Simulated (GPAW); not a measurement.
# TaWC2 (C2/m) in GPAW: a series of runs

One crystal, TaWC2, is run at these levels: PBE; tasks: single point.

Program: GPAW 26.7.0. These are calculated values, not measurements. Logs are shortened: lines on timing, memory, paths and dates and some standing lists are left out, and cuts for length are marked. The log counts tension as positive stress, the text compression.

**1. The cell of the first run**

The structure is monoclinic, space group C2/m (No. 12). Conventional cell: a = 5.445 Å, b = 3.269 Å, c = 5.415 Å, α = 90.00°, β = 109.58°, γ = 90.00°. W (site symmetry 2/m) has 6 C at 2.21 to 2.26 Å as nearest neighbours. Ta (site symmetry 2/m) has 6 C at 2.23 to 2.27 Å as nearest neighbours. C (site symmetry m) has 3 W at 2.21 to 2.26 Å and 3 Ta at 2.23 to 2.27 Å as nearest neighbours.

The cell comes from a database or a generator and needn't be the stable form of this composition.

**2. Single point, PBE (strain = 0.04)**

File run.py:

```python
from ase.dft.bandgap import bandgap
from ase.io import read, write
from ase.units import GPa
from gpaw import GPAW, PW

atoms = read('TaWC2.xyz')

calc = GPAW(mode=PW(800),
            xc='PBE',
            kpts={'size': (7, 7, 7), 'gamma': True},
            occupations={'name': 'fermi-dirac', 'width': 0.05},
            nbands=33,
            convergence={'density': 1e-05, 'energy': 1e-05},
            maxiter=150,
            txt='gpaw.txt')
atoms.calc = calc
energy = atoms.get_potential_energy()
forces = atoms.get_forces()
stress = atoms.get_stress()
calc.write('gs.gpw')
write('result.traj', atoms)
print(f'Energy: {energy:.6f} eV')
print('Forces (eV/A):')
print(forces.round(4))
print('Stress (GPa):', (stress / GPa).round(3))
print('Fermi level:', round(calc.get_fermi_level(), 4), 'eV')
print(f'Gap: {bandgap(calc)[0]:.4f} eV, direct: {bandgap(calc, direct=True)[0]:.4f} eV')
```

File TaWC2.xyz:

```xyz
4
Lattice="1.6347293519 0.9075109917 5.1016196719 -1.6347293519 0.9075109917 5.1016196719 0.0000000000 -1.8150219835 5.1016196719" Properties=species:S:1:pos:R:3 pbc="T T T"
W      0.0000000000      0.0000000000      0.0000000000
Ta     0.0000000000     -0.0000000001      7.6524295078
C      0.0000000000      0.0000000000      3.8404941874
C      0.0000000000     -0.0000000001     11.4643648283
```

Potentials or basis: GPAW PAW data sets (gpaw-data 1.2.1), pw.

The run is started by

```sh
$ OMP_NUM_THREADS=1 python run.py
```

gpaw.txt:

```text
__  _  _
 | _ |_)|_||  |
 |__||  | ||/\| - 26.7.0

Input parameters:
  mode=PW(ecut=800.0),
  convergence={'density': 1e-05, 'energy': 1e-05},
  kpts=MonkhorstPack(size=(7, 7, 7), gamma=True),
  maxiter=150,
  nbands=33,
  occupations=Occupations(name='fermi-dirac', width=0.05),
  xc=XC(name='PBE')

Diagonalizing LCAO Hamiltonian
Converting LCAO to pw mode

       C

       Ta

       C

       W

Atoms  # Å, Bohr magnetons
|   | symbol |        x |         y |         z |    initial magnetic moments |
|---|--------|----------|-----------|-----------|-----------------------------|
| 0 |      W | 0.000000 |  0.000000 |  0.000000 | ( 0.0000,  0.0000,  0.0000) |
| 1 |     Ta | 0.000000 | -0.000000 |  7.652430 | ( 0.0000,  0.0000,  0.0000) |
| 2 |      C | 0.000000 |  0.000000 |  3.840494 | ( 0.0000,  0.0000,  0.0000) |
| 3 |      C | 0.000000 | -0.000000 | 11.464365 | ( 0.0000,  0.0000,  0.0000) |

Unit cell  # Å
| periodic |         x |         y |        z |  lengths |    angles |
|----------|-----------|-----------|----------|----------|-----------|
|      yes |  1.634729 |  0.907511 | 5.101620 | 5.433456 | 34.042206 |
|      yes | -1.634729 |  0.907511 | 5.101620 | 5.433456 | 34.042206 |
|      yes |  0.000000 | -1.815022 | 5.101620 | 5.414871 | 35.018968 |

Number of symmetries: 4
Symmetry operations  # r_c * U_cc + t_c -> r_c
|   | kind |            matrix            |
|---|------|------------------------------|
| 0 |  E   |  1, 0, 0,  0, 1, 0,  0, 0, 1 |
| 1 |  σ   |  0, 1, 0,  1, 0, 0,  0, 0, 1 |
| 2 |  C2  |  0,-1, 0, -1, 0, 0,  0, 0,-1 |
| 3 |  i   | -1, 0, 0,  0,-1, 0,  0, 0,-1 |

BZ-sampling:
  Number of BZ points: 343
  Number of IBZ points: 100

  Monkhorst-Pack size: [7, 7, 7]
  Monkhorst-Pack shift: [0, 0, 0]

K-points  # in reciprocal-cell coordinates
|     |                                coordinates |     weight |
|-----|--------------------------------------------|------------|
|   0 | (  0.00000000,   0.00000000,   0.00000000) | 0.00291545 |
|   1 | (  0.00000000,   0.00000000,   0.14285714) | 0.00583090 |
|   2 | (  0.00000000,   0.00000000,   0.28571429) | 0.00583090 |
|   3 | (  0.00000000,   0.00000000,   0.42857143) | 0.00583090 |
|   4 | (  0.14285714,  -0.14285714,   0.00000000) | 0.00583090 |
|   5 | (  0.14285714,  -0.14285714,   0.14285714) | 0.01166181 |
|   6 | (  0.14285714,  -0.14285714,   0.28571429) | 0.01166181 |
|   7 | (  0.14285714,  -0.14285714,   0.42857143) | 0.01166181 |
|   8 | (  0.14285714,   0.00000000,  -0.42857143) | 0.01166181 |
|   9 | (  0.14285714,   0.00000000,  -0.28571429) | 0.01166181 |
| ... |                                            |            |
|  99 | (  0.42857143,   0.42857143,   0.42857143) | 0.00583090 |

Plane wave coefficients: 2358
Cutoff: 800.0 eV

Spin-components: 1 (collinear spins)
Bands:           33
Projectors:      22
Spin-degeneracy: 2
Datatype:        complex128

Parallelization:
  kpt:    1
  domain: 1
  band:   1

Density:
  Valence electrons: 35.0
  Components: 1
  Grid points: [36 36 36]
  Charge: 0.0  # |e|

Potential:
  Grid points: [36 36 36]

species:
  W:
    name:    Tungsten
    Z:       74.0
    valence: 14
    core:    60
    charge:  0.0  # [|e|]
    compensation charges:
      type: gauss
      rc: 0.40  # [Å]
      lmax: 2
    cutoffs:
      filter: 2.36  # [Å]
      core: 3.02  # [Å]
    projectors
    | kind |    occ | energy [eV] | rcut [Å] |
    |------|--------|-------------|----------|
    |   5s |  2.000 |     -78.830 |    1.344 |
    |   6s |  2.000 |      -5.697 |    1.344 |
    |   5p |  6.000 |     -43.233 |    1.355 |
    |   6p |  0.000 |      -1.367 |    1.355 |
    |   5d |  4.000 |      -4.494 |    1.228 |
    |    d |        |      22.717 |    1.228 |

    Using partial waves for W as LCAO basis

  Ta:
    name:    Tantalum
    Z:       73.0
    valence: 13
    core:    60
    charge:  0.0  # [|e|]
    compensation charges:
      type: gauss
      rc: 0.42  # [Å]
      lmax: 2
    cutoffs:
      filter: 2.36  # [Å]
      core: 3.45  # [Å]
    projectors
    | kind |    occ | energy [eV] | rcut [Å] |
    |------|--------|-------------|----------|
    |   5s |  2.000 |     -72.790 |    1.365 |
    |   6s |  2.000 |      -5.429 |    1.365 |
    |   5p |  6.000 |     -39.427 |    1.349 |
    |   6p |  0.000 |      -1.396 |    1.349 |
    |   5d |  3.000 |      -3.603 |    1.307 |
    |    d |        |      23.609 |    1.307 |

    Using partial waves for Ta as LCAO basis

  C:
    name:    Carbon
    Z:       6.0
    valence: 4
    core:    2
    charge:  0.0  # [|e|]
    compensation charges:
      type: gauss
      rc: 0.20  # [Å]
      lmax: 2
    cutoffs:
      filter: 1.14  # [Å]
      core: 1.14  # [Å]
    projectors
    | kind |    occ | energy [eV] | rcut [Å] |
    |------|--------|-------------|----------|
    |   2s |  2.000 |     -13.751 |    0.635 |
    |   2p |  2.000 |      -5.284 |    0.635 |
    |    s |        |      13.461 |    0.635 |
    |    p |        |      21.927 |    0.635 |
    |    d |        |       0.000 |    0.635 |

    Using partial waves for C as LCAO basis

Reference energy: -864999.369287  # eV

eigensolver:
  PPCG
  Converge bands: occupied
  niter=2

density mixing:
  MSR1-Mixer
  Pratt-step length: 0.05
  Maximum mixing coefficient: 0.75
  Old densities: 10
  SVD Regularization: 0.005
  Good broyden scale: 1.0
  Trust region scale: 1.0
  Backstep threshold: 4.0
  History deletion threshold: 6.0
  Fourier metric: weight=20.0, sigma=0.015

occupation numbers:
  Fermi-Dirac:
    width: 0.0500  # eV

poisson solver:
  ecut: 6400.0  # eV

xc functional:
  name: PBE with 2 nearest neighbor stencil

convergence criteria:
[... 6 lines left out ...]
|iter     | |      energy | eigst |  dens |
|---------|-|-------------|-------|-------|
|iter:   1| |  -44.325100 | +0.07 |       |
|iter:   2| |  -43.104121 | -2.20 | -0.86 |
|iter:   3| |  -40.433810 | -1.14 | -0.93 |
|iter:   4| |  -40.540418 | -2.49 | -1.63 |
|iter:   5| |  -40.415901 | -3.02 | -1.59 |
|iter:   6| |  -40.428423 | -3.44 | -1.93 |
|iter:   7| |  -40.428445 | -4.96 | -2.82 |
|iter:   8| |  -40.428453c| -6.42 | -3.58 |
|iter:   9| |  -40.428454c| -7.49c| -4.06 |
|iter:  10| |  -40.428454c| -7.59c| -4.76 |
|iter:  11| |  -40.428454c| -8.50c| -5.53c|

Converged in 11 steps
Energy contributions relative to reference atoms: (reference = -864999.369287)

Energy contributions:
  Kinetic:          10.790285
  Coulomb:         -16.279810
  Zero:             -0.093052
  External:          0.000000
  Xc:              -34.839925
  Entropy:          -0.011906
  Spinorbit:         0.000000
  ----------------------------
  Free energy:     -40.434407
  Extrapolated:    -40.428454

dipole moment: (-0.000000, 0.000000, -56.973070)  # |e|*Ang

Fermi level: 13.938
Eigenvalues  # (at kpt = [0.000, 0.000, 0.000])
| band index |      eig [eV] | occ [0-2] |
|------------|---------------|-----------|
|          0 |       -61.188 |     2.000 |
|        ... |               |           |
|         13 |        11.608 |     2.000 |
|         14 |        12.030 |     2.000 |
|         15 |        12.218 |     2.000 |
|         16 |        13.041 |     2.000 |
|         17 |        13.270 |     2.000 |
|         18 |        13.390 |     2.000 |
[... 8 lines left out ...]
|         27 |        22.991 |     0.000 |
|         28 |        23.821 |     0.000 |
|        ... |               |           |
|         32 |        37.285 |     0.000 |

No gap
No difference between direct/indirect transitions

Forces  # eV/Ang
|       x |        y |        z |
|---------|----------|----------|
| 0.00000 |  0.00000 |  0.00000 |  # W    0
| 0.00000 |  0.00000 |  0.00000 |  # Ta   1
| 0.00000 |  0.00600 |  0.06445 |  # C    2
| 0.00000 | -0.00600 | -0.06445 |  # C    3

Stress tensor  # eV/Ang^3
|         x |         y |         z |
|-----------|-----------|-----------|
|  0.140188 | -0.000000 | -0.000000 |
| -0.000000 |  0.056429 |  0.010991 |
| -0.000000 |  0.010991 |  0.069844 |

# Writing to gs.gpw (mode='')
```

Wall time 10 min (1 thread of Arm Neoverse N1, shared host); peak memory 0.42 GiB.

Results:

```yaml
Free_energy: -40.4344 eV
Pressure: -14.2 GPa
Largest_force: 0.065 eV/Å
Band_gap_on_the_k_mesh: none (metal or under the smearing width)
```

Forces in eV/Å, atoms in the order of the input:
```
W    0.000  0.000  0.000
Ta   0.000  0.000  0.000
C    0.000  0.006  0.064
C    0.000 -0.006 -0.064
```

Stress tensor (GPa, compression positive):
```
-22.46   0.00   0.00
  0.00  -9.04  -1.76
  0.00  -1.76 -11.19
```

Caveat: the density grid can change from cell to cell, which puts small steps into energies and stress; the program warned that so skewed a cell can give wrong results.

**3. Single point, PBE (strain = 0.01)**

run.py, as its differences from that of step 2:

```diff
@@ -1,3 +1,4 @@
+from ase import Atoms
 from ase.dft.bandgap import bandgap
-from ase.io import read, write
+from ase.io import write
 from ase.units import GPa
@@ -5,3 +6,11 @@
 
-atoms = read('TaWC2.xyz')
+atoms = Atoms(['W', 'Ta', 'C', 'C'],
+              cell=[[1.5875736976, 0.9075109917, 5.1016196719],
+                    [-1.5875736976, 0.9075109917, 5.1016196719],
+                    [0.0, -1.8150219835, 5.1016196719]],
+              scaled_positions=[[0.0, 0.0, 0.0],
+                                [0.5, 0.5, 0.5],
+                                [0.250933, 0.250933, 0.250933],
+                                [0.749067, 0.749067, 0.749067]],
+              pbc=True)
```

Potentials or basis: GPAW PAW data sets (gpaw-data 1.2.1), pw.

The run is started by

```sh
$ OMP_NUM_THREADS=1 python run.py
```

Run time: 5 min. Hardware: 1 thread of Arm Neoverse V2, shared host; peak memory 0.42 GiB.

The run converged. Its results:

* Free energy: -40.5564 eV
* Pressure: -5.7 GPa
* Largest force: 0.074 eV/Å
* Band gap on the k mesh: none (metal or under the smearing width)

Forces on the atoms (eV/Å):
```
W    0.000  0.000  0.000
Ta   0.000  0.000  0.000
C    0.000  0.002  0.074
C    0.000 -0.002 -0.074
```

Stress tensor (GPa, compression positive):
```
-7.35  0.00  0.00
 0.00 -3.76 -0.50
 0.00 -0.50 -5.87
```

Levels at points of the mesh, in eV from the Fermi level:
| k point | band 13 | band 14 | band 15 | band 16 | band 17 | band 18 | band 19 | band 20 | band 21 | band 22 |
| --- | --- | --- | --- | --- | --- | --- | --- | --- | --- | --- |
| (0.00, 0.00, 0.00) | -5.98 | -2.22 | -2.10 | -1.97 | -0.86 | -0.79 | -0.72 | -0.25 | -0.19 | 1.87 |

Caveat: the density grid can change from cell to cell, which puts small steps into energies and stress; the program warned that so skewed a cell can give wrong results. Spin-orbit coupling is left out, which matters for the levels of Ta, W.

**4. Single point, PBE (strain = -0.04)**

File run.py:

```python
from ase.dft.bandgap import bandgap
from ase.io import read, write
from ase.units import Bohr, GPa
from gpaw import GPAW, PW
from gpaw.elf import elf_from_dft_calculation

atoms = read('POSCAR')

calc = GPAW(mode=PW(800),
            xc='PBE',
            kpts={'size': (7, 7, 7), 'gamma': True},
            occupations={'name': 'fermi-dirac', 'width': 0.05},
            nbands=33,
            convergence={'density': 1e-05, 'energy': 1e-05},
            maxiter=150,
            txt='gpaw.txt')
atoms.calc = calc
energy = atoms.get_potential_energy()
forces = atoms.get_forces()
stress = atoms.get_stress()
calc.write('gs.gpw')
write('result.traj', atoms)
print(f'Energy: {energy:.6f} eV')
print('Forces (eV/A):')
print(forces.round(4))
print('Stress (GPa):', (stress / GPa).round(3))
print('Fermi level:', round(calc.get_fermi_level(), 4), 'eV')
print(f'Gap: {bandgap(calc)[0]:.4f} eV, direct: {bandgap(calc, direct=True)[0]:.4f} eV')

# fields on the real-space grid
write('density.cube', atoms, data=calc.get_pseudo_density() * Bohr**3)
write('potential.cube', atoms, data=calc.get_electrostatic_potential())
write('elf.cube', atoms, data=elf_from_dft_calculation(calc).data)
```

File POSCAR:

```
TaWC2
1.0
    1.5089809403      0.9075109917      5.1016196719
   -1.5089809403      0.9075109917      5.1016196719
    0.0000000000     -1.8150219835      5.1016196719
W Ta C
1 1 2
Direct
    0.0000000000      0.0000000000      0.0000000000
    0.5000000000      0.5000000000      0.5000000000
    0.2509330000      0.2509330000      0.2509330000
    0.7490670000      0.7490670000      0.7490670000
```

The run is started by

```sh
$ OMP_NUM_THREADS=1 python run.py
```

Wall time 6.2 min (1 thread of Arm Neoverse V1, shared host); peak memory 0.41 GiB.

Results (log left out):

* Free energy: -40.4456 eV
* Pressure: 13.0 GPa
* Largest force: 0.092 eV/Å
* Band gap on the k mesh: none (metal or under the smearing width)

Forces in eV/Å, atoms in the order of the input:
```
W    0.000  0.000  0.000
Ta   0.000  0.000  0.000
C    0.000 -0.026  0.088
C    0.000  0.026 -0.088
```

Stress tensor (GPa, compression positive):
```
25.03  0.00  0.00
 0.00  6.94  3.06
 0.00  3.06  7.05
```

Levels at points of the mesh, in eV from the Fermi level:
| k point | band 14 | band 15 | band 16 | band 17 | band 18 | band 19 | band 20 | band 21 |
| --- | --- | --- | --- | --- | --- | --- | --- | --- |
| (0.00, 0.00, 0.00) | -2.48 | -2.37 | -1.90 | -0.99 | -0.92 | -0.66 | -0.37 | -0.07 |

Caveat: the density grid can change from cell to cell, which puts small steps into energies and stress; the program warned that so skewed a cell can give wrong results.
